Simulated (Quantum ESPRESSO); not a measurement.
# SnSeS (P3m1) in Quantum ESPRESSO: single point with PBEsol

Aim: the single point of SnSeS with PBEsol.

All numbers are computed with Quantum ESPRESSO 7.5; they aren't measurements. Logs are shortened: lines on timing, memory, paths and dates and some standing lists are left out, and cuts for length are marked.

## (1) Starting point

The structure is trigonal, space group P3m1 (No. 156). The conventional cell has a = 3.760 Å, b = 3.760 Å, c = 6.364 Å, α = 90.00°, β = 90.00°, γ = 120.00°. Sn (site symmetry 3m) is surrounded by 3 S at 2.61 Å and 3 Se at 2.69 Å. Around Se (site symmetry 3m) lie 3 Sn at 2.69 Å. Around S (site symmetry 3m) lie 3 Sn at 2.61 Å.

The cell comes from a database or a generator and needn't be the stable form of this composition.

## (2) Single point, PBEsol

Contents of run.py:

```python
import numpy as np
from ase.calculators.espresso import Espresso, EspressoProfile
from ase.io import read

atoms = read('SnSeS.cif')

input_data = {
    'control': {'calculation': 'scf', 'prefix': 'pwscf', 'outdir': './tmp', 'tprnfor': True, 'tstress': True, 'disk_io': 'nowf'},
    'system': {'ecutwfc': 68.0, 'ecutrho': 544.0, 'nbnd': 20, 'occupations': 'smearing', 'smearing': 'fd', 'degauss': 0.00367493},
    'electrons': {'conv_thr': 6e-10, 'electron_maxstep': 120, 'mixing_beta': 0.5},
}
pseudopotentials = {'S': 's_pbesol_v1.4.uspp.F.UPF', 'Se': 'se_pbesol_v1.uspp.F.UPF', 'Sn': 'sn_pbesol_v1.4.uspp.F.UPF'}
profile = EspressoProfile(command='mpirun -n 2 pw.x -nk 2', pseudo_dir='pseudo')
dft = Espresso(profile=profile, input_data=input_data, pseudopotentials=pseudopotentials, kpts=(8, 8, 4), koffset=(0, 0, 0))
atoms.calc = dft

print(f'energy {atoms.get_potential_energy():.8f} eV')
print('forces (eV/A)')
print(np.round(atoms.get_forces(), 6))
print('stress (eV/A^3, Voigt)')
print(np.round(atoms.get_stress(), 8))
print(f'Fermi level {dft.get_fermi_level():.4f} eV')
```

Contents of SnSeS.cif:

```cif
data_SnSeS
_cell_length_a 3.76020271
_cell_length_b 3.76020271
_cell_length_c 6.36402501
_cell_angle_alpha 90.00000000
_cell_angle_beta 90.00000000
_cell_angle_gamma 120.00000000
_space_group_name_H-M_alt 'P1'
_space_group_name_Hall 'P 1'
_space_group_IT_number 1
loop_
_space_group_symop_operation_xyz
'x,y,z'
loop_
_atom_site_label
_atom_site_type_symbol
_atom_site_symmetry_multiplicity
_atom_site_Wyckoff_symbol
_atom_site_fract_x
_atom_site_fract_y
_atom_site_fract_z
_atom_site_occupancy
Sn1 Sn 1 a 0.3333333333 0.6666666667 0.0076460600 1
Se1 Se 1 a 0.0000000000 0.0000000000 0.7577104000 1
S1 S 1 a 0.6666666667 0.3333333333 0.2346445400 1
```

Potentials or basis: GBRV 1.5 PBEsol.

Command:

```sh
$ OMP_NUM_THREADS=1 python run.py
```

Standard output:

```text
energy -3079.16919692 eV
forces (eV/A)
[[ 0.        0.       -0.004127]
 [ 0.        0.       -0.049365]
 [ 0.        0.        0.053492]]
stress (eV/A^3, Voigt)
[ 0.00668786  0.00668786  0.00122115 -0.         -0.          0.        ]
Fermi level 6.1057 eV
```

espresso.pwi:

```text
&CONTROL
   calculation      = 'scf'
   tstress          = .true.
   tprnfor          = .true.
   outdir           = './tmp'
   prefix           = 'pwscf'
   disk_io          = 'nowf'
   pseudo_dir       = 'pseudo'
/
&SYSTEM
   nbnd             = 20
   ecutwfc          = 68.0
   ecutrho          = 544.0
   occupations      = 'smearing'
   degauss          = 0.00367493
   smearing         = 'fd'
   ntyp             = 3
   nat              = 3
   ibrav            = 0
/
&ELECTRONS
   electron_maxstep = 120
   conv_thr         = 6e-10
   mixing_beta      = 0.5
/
&IONS
/
&CELL
/
&FCP
/
&RISM
/
ATOMIC_SPECIES
Sn 118.71 sn_pbesol_v1.4.uspp.F.UPF
Se 78.971 se_pbesol_v1.uspp.F.UPF
S 32.06 s_pbesol_v1.4.uspp.F.UPF

K_POINTS automatic
8 8 4  0 0 0

CELL_PARAMETERS angstrom
3.76020271000000 0.00000000000000 0.00000000000000
-1.88010135500000 3.25643107023909 0.00000000000000
0.00000000000000 0.00000000000000 6.36402501000000

ATOMIC_POSITIONS angstrom
Sn -0.0000000002 2.1709540469 0.0486597171  
Se 0.0000000000 0.0000000000 4.8220879359  
S 1.8801013552 1.0854770233 1.4932837210
```

espresso.pwo:

```text
This program is part of the open-source Quantum ESPRESSO suite
     for quantum simulation of materials; please cite
         "P. Giannozzi et al., J. Phys.:Condens. Matter 21 395502 (2009);
         "P. Giannozzi et al., J. Phys.:Condens. Matter 29 465901 (2017);
         "P. Giannozzi et al., J. Chem. Phys. 152 154105 (2020);
     in publications or presentations arising from this work. More details at

Warning: card &CELL ignored
Warning: card &FCP ignored
Warning: card &RISM ignored

     Message from routine setup:
     using ibrav=0 with symmetry is DISCOURAGED, use correct ibrav instead

     K-points division:     npool     =       2
     Subspace diagonalization in iterative solution of the eigenvalue problem:
     a serial algorithm will be used

     G-vector sticks info
     --------------------
     sticks:   dense  smooth     PW     G-vecs:    dense   smooth      PW
     Sum        1891     955    271               112703    39933    6183

     Using Slab Decomposition

     bravais-lattice index     =            0
     lattice parameter (alat)  =       7.1058  a.u.
     unit-cell volume          =     525.8739 (a.u.)^3
     number of atoms/cell      =            3
     number of atomic types    =            3
     number of electrons       =        26.00
     number of Kohn-Sham states=           20
     kinetic-energy cutoff     =      68.0000  Ry
     charge density cutoff     =     544.0000  Ry
     scf convergence threshold =      6.0E-10
     mixing beta               =       0.5000
     number of iterations used =            8  plain     mixing
     Exchange-correlation= SLA  PW   PSX  PSC
                           (   1   4  10   8   0   0   0)

     celldm(1)=   7.105753  celldm(2)=   0.000000  celldm(3)=   0.000000
     celldm(4)=   0.000000  celldm(5)=   0.000000  celldm(6)=   0.000000

     crystal axes: (cart. coord. in units of alat)
               a(1) = (   1.000000   0.000000   0.000000 )
               a(2) = (  -0.500000   0.866025   0.000000 )
               a(3) = (   0.000000   0.000000   1.692469 )

     reciprocal axes: (cart. coord. in units 2 pi/alat)
               b(1) = (  1.000000  0.577350 -0.000000 )
               b(2) = (  0.000000  1.154701  0.000000 )
               b(3) = (  0.000000 -0.000000  0.590853 )

     PseudoPot. # 1 for Sn read from file:
     sn_pbesol_v1.4.uspp.F.UPF
     Pseudo is Ultrasoft + core correction, Zval = 14.0
     Generated by new atomic code, or converted to UPF format
     Using radial grid of  891 points,  6 beta functions with:
                l(1) =   0
                l(2) =   0
                l(3) =   1
                l(4) =   1
                l(5) =   2
                l(6) =   2
     Q(r) pseudized with  8 coefficients,  rinner =    1.350   1.350   1.350
                                                       1.350   1.350

     PseudoPot. # 2 for Se read from file:
     se_pbesol_v1.uspp.F.UPF
     Pseudo is Ultrasoft + core correction, Zval =  6.0
     Generated by new atomic code, or converted to UPF format
     Using radial grid of  877 points,  6 beta functions with:
                l(1) =   0
                l(2) =   0
                l(3) =   1
                l(4) =   1
                l(5) =   2
                l(6) =   2
     Q(r) pseudized with  8 coefficients,  rinner =    1.300   1.300   1.300
                                                       1.300   1.300

     PseudoPot. # 3 for S  read from file:
     s_pbesol_v1.4.uspp.F.UPF
     Pseudo is Ultrasoft + core correction, Zval =  6.0
     Generated by new atomic code, or converted to UPF format
     Using radial grid of  907 points,  6 beta functions with:
                l(1) =   0
                l(2) =   0
                l(3) =   1
                l(4) =   1
                l(5) =   2
                l(6) =   2
     Q(r) pseudized with  8 coefficients,  rinner =    1.300   1.300   1.300
                                                       1.300   1.300

     atomic species   valence    mass     pseudopotential
     Sn               14.00   118.71000     Sn( 1.00)
     Se                6.00    78.97100     Se( 1.00)
     S                 6.00    32.06000     S ( 1.00)

      6 Sym. Ops. (no inversion) found

   Cartesian axes

     site n.     atom                  positions (alat units)
         1        Sn     tau(   1) = (  -0.0000000   0.5773503   0.0129407  )
         2        Se     tau(   2) = (   0.0000000   0.0000000   1.2824011  )
         3        S      tau(   3) = (   0.5000000   0.2886751   0.3971285  )

     number of k points=    35  Fermi-Dirac smearing, width (Ry)=  0.0037
                       cart. coord. in units 2pi/alat
        k(    1) = (   0.0000000   0.0000000   0.0000000), wk =   0.0078125
        k(    2) = (   0.0000000   0.0000000   0.1477132), wk =   0.0156250
        k(    3) = (   0.0000000   0.0000000  -0.2954265), wk =   0.0078125
        k(    4) = (   0.0000000   0.1443376   0.0000000), wk =   0.0468750
        k(    5) = (   0.0000000   0.1443376   0.1477132), wk =   0.0468750
        k(    6) = (   0.0000000   0.1443376  -0.2954265), wk =   0.0468750
[... 27 lines left out ...]
        k(   34) = (  -0.1250000  -0.3608439   0.1477132), wk =   0.0937500
        k(   35) = (  -0.1250000  -0.5051815   0.1477132), wk =   0.0937500

     Dense  grid:   112703 G-vectors     FFT dimensions: (  54,  54,  90)

     Smooth grid:    39933 G-vectors     FFT dimensions: (  40,  40,  64)

     Initial potential from superposition of free atoms

     starting charge      24.9999, renormalised to      26.0000
     Starting wfcs are   17 randomized atomic wfcs +    3 random wfcs

     Self-consistent Calculation

     iteration #  1     ecut=    68.00 Ry     beta= 0.50
     Davidson diagonalization with overlap
     ethr =  1.00E-02,  avg # of iterations =  8.3

     total energy              =    -226.18087968 Ry
     estimated scf accuracy    <       0.50297363 Ry

     iteration #  2     ecut=    68.00 Ry     beta= 0.50
     Davidson diagonalization with overlap
     ethr =  1.93E-03,  avg # of iterations =  2.0
[... 50 lines left out ...]
     total energy              =    -226.31478144 Ry
     estimated scf accuracy    <       0.00000002 Ry

     iteration # 10     ecut=    68.00 Ry     beta= 0.50
     Davidson diagonalization with overlap
     ethr =  8.96E-11,  avg # of iterations =  9.1

     End of self-consistent calculation

          k = 0.0000 0.0000 0.0000 (  5011 PWs)   bands (ev):

   -15.4446 -15.4446 -15.4089 -15.3898 -15.3898  -8.0842  -6.3599  -0.1036
     4.6883   4.6883   5.3099   5.5735   5.5735   6.8818   8.8126  10.4547
    10.4547  13.5641  14.6500  14.6502

          k = 0.0000 0.0000 0.1477 (  5000 PWs)   bands (ev):

   -15.4446 -15.4446 -15.4089 -15.3898 -15.3898  -8.0392  -6.4573   0.1822
     4.4910   4.6809   4.6809   5.5962   5.5962   7.5037   8.8274  10.3769
    10.3769  13.7742  14.4577  14.4579
[... 55 lines left out ...]
          k = 0.0000 0.4330-0.2954 (  4980 PWs)   bands (ev):

   -15.4967 -15.4214 -15.4142 -15.3719 -15.3693  -6.7481  -5.8992  -1.0584
     1.3304   3.3234   3.5982   4.7015   5.1725   6.8266  10.0380  11.0023
    11.8460  11.8628  15.1866  15.8170

          k = 0.0000-0.5774 0.0000 (  4994 PWs)   bands (ev):

   -15.5063 -15.4208 -15.4174 -15.3657 -15.3623  -6.3814  -5.8466  -1.4258
     1.1978   2.9868   3.0710   4.6526   5.2982   6.7724   9.6180  11.2760
    11.3881  12.4897  15.0881  15.7783

          k = 0.0000-0.5774 0.1477 (  4976 PWs)   bands (ev):

   -15.5064 -15.4208 -15.4174 -15.3657 -15.3623  -6.3563  -5.8660  -1.4677
     1.0572   3.1112   3.2496   4.8608   5.1967   6.5652   9.7738  11.3043
    11.6426  11.6879  14.9401  16.2638

          k = 0.0000-0.5774-0.2954 (  4988 PWs)   bands (ev):

   -15.5064 -15.4208 -15.4175 -15.3657 -15.3623  -6.3287  -5.8881  -1.5073
     0.9308   3.1546   3.5907   4.8795   5.0948   6.5400   9.9330  10.7124
    11.5082  11.9228  15.5497  15.9500

          k = 0.1250 0.2165 0.0000 (  4993 PWs)   bands (ev):

   -15.4640 -15.4326 -15.3995 -15.3965 -15.3831  -7.6148  -6.0688  -0.2025
     2.7614   3.0810   4.5086   4.9935   5.4482   8.0513  10.1485  10.3942
    11.3333  12.8267  13.5258  14.9973
[... 79 lines left out ...]
          k = 0.2500 0.5774-0.2954 (  4982 PWs)   bands (ev):

   -15.4783 -15.4489 -15.3980 -15.3789 -15.3692  -6.0564  -5.8286  -1.5821
     1.4198   1.7930   2.4730   4.9467   5.1669   7.8977  10.6099  10.6412
    12.0084  13.3762  13.8540  15.0038

          k = 0.0000-0.1443 0.1477 (  4989 PWs)   bands (ev):

   -15.4523 -15.4380 -15.4038 -15.3938 -15.3889  -7.8797  -6.3457   0.1405
     3.5574   4.3285   4.4646   5.0487   5.6163   8.0037   9.4580  10.4632
    10.6599  13.1757  13.9559  14.8919

          k = 0.0000-0.2887 0.1477 (  4995 PWs)   bands (ev):

   -15.4737 -15.4263 -15.4059 -15.3868 -15.3826  -7.4257  -6.0744  -0.1894
     2.1329   3.5340   3.7345   5.0965   5.4675   7.7613   9.7330  11.1483
    11.2622  12.2935  14.2296  15.2297

          k = 0.0000-0.4330 0.1477 (  4978 PWs)   bands (ev):

   -15.4967 -15.4214 -15.4141 -15.3719 -15.3693  -6.7870  -5.8511  -0.9902
     1.2970   3.1411   3.2754   5.1040   5.2821   6.9757   9.7709  11.0402
    11.5652  11.8813  15.1950  16.0124

          k =-0.1250-0.3608 0.1477 (  4988 PWs)   bands (ev):

   -15.4821 -15.4291 -15.4065 -15.3866 -15.3698  -7.0152  -5.8932  -0.6704
     1.7025   2.8329   3.4923   4.7565   5.2368   7.7691  10.1824  11.2760
    11.4801  12.2305  13.9976  15.2844

          k =-0.1250-0.5052 0.1477 (  4978 PWs)   bands (ev):

   -15.4961 -15.4288 -15.4114 -15.3723 -15.3645  -6.4097  -5.8123  -1.3654
     1.2038   2.6410   3.1135   4.7363   5.0485   7.2566  10.3528  11.3074
    11.4073  11.9999  14.9690  16.0459

     the Fermi energy is     6.1057 ev

!    total energy              =    -226.31478150 Ry
     estimated scf accuracy    <          2.3E-10 Ry
     smearing contrib. (-TS)   =      -0.00000071 Ry
     internal energy E=F+TS    =    -226.31478080 Ry

     The total energy is F=E-TS. E is the sum of the following terms:
     one-electron contribution =    -104.91404430 Ry
     hartree contribution      =      66.57193141 Ry
     xc contribution           =     -80.35474896 Ry
     ewald contribution        =    -107.61791894 Ry

     convergence has been achieved in  10 iterations

     Forces acting on atoms (cartesian axes, Ry/au):

     atom    1 type  1   force =     0.00000000    0.00000000   -0.00016052
     atom    2 type  2   force =     0.00000000    0.00000000   -0.00191998
     atom    3 type  3   force =     0.00000000    0.00000000    0.00208050

     Total force =     0.002836     Total SCF correction =     0.000038

     Computing stress (Cartesian axis) and pressure

          total   stress  (Ry/bohr**3)                   (kbar)     P=       -7.80
  -0.00007284  -0.00000000   0.00000000          -10.72       -0.00        0.00
  -0.00000000  -0.00007284   0.00000000           -0.00      -10.72        0.00
   0.00000000   0.00000000  -0.00001330            0.00        0.00       -1.96

=------------------------------------------------------------------------------=
   JOB DONE.
=------------------------------------------------------------------------------=
```

Run time: 49 s. Hardware: 2 MPI ranks of Arm Neoverse V1, shared host; peak memory 0.6 GiB.

Results:

| Property | Result |
| --- | --- |
| Free energy | -3079.1695 eV |
| Pressure | -0.8 GPa |
| Largest force | 0.053 eV/Å |
| Band gap on the k mesh | 0.92 eV, indirect (least direct gap 1.31 eV) |

Forces in eV/Å, atoms in the order of the input:
```
Sn   0.000  0.000 -0.004
Se   0.000  0.000 -0.049
S    0.000  0.000  0.053
```

Stress tensor (GPa, compression positive):
```
-1.07  0.00  0.00
 0.00 -1.07  0.00
 0.00  0.00 -0.20
```

Levels at points of the mesh, in eV from the valence-band top:
```tsv
k point	band 10	band 11	band 12	band 13	band 14	band 15	band 16	band 17
(0.00, 0.00, 0.00)	-0.93	-0.31	-0.05	-0.05	1.26	3.19	4.84	4.84
(0.00, 0.00, -0.50)	-0.95	-0.95	0.00	0.00	2.29	3.22	4.68	4.68
(0.00, -0.50, 0.00)	-2.63	-2.55	-0.97	-0.32	1.15	4.00	5.66	5.77
(0.00, -0.50, -0.50)	-2.46	-2.03	-0.74	-0.52	0.92	4.31	5.09	5.89
```

Caveat: spin-orbit coupling is left out, which moves the levels of the heavy elements; this functional lacks dispersion, which binds the layers, so the pressure and a relaxed spacing across them are unreliable. A k mesh can miss the band edges.
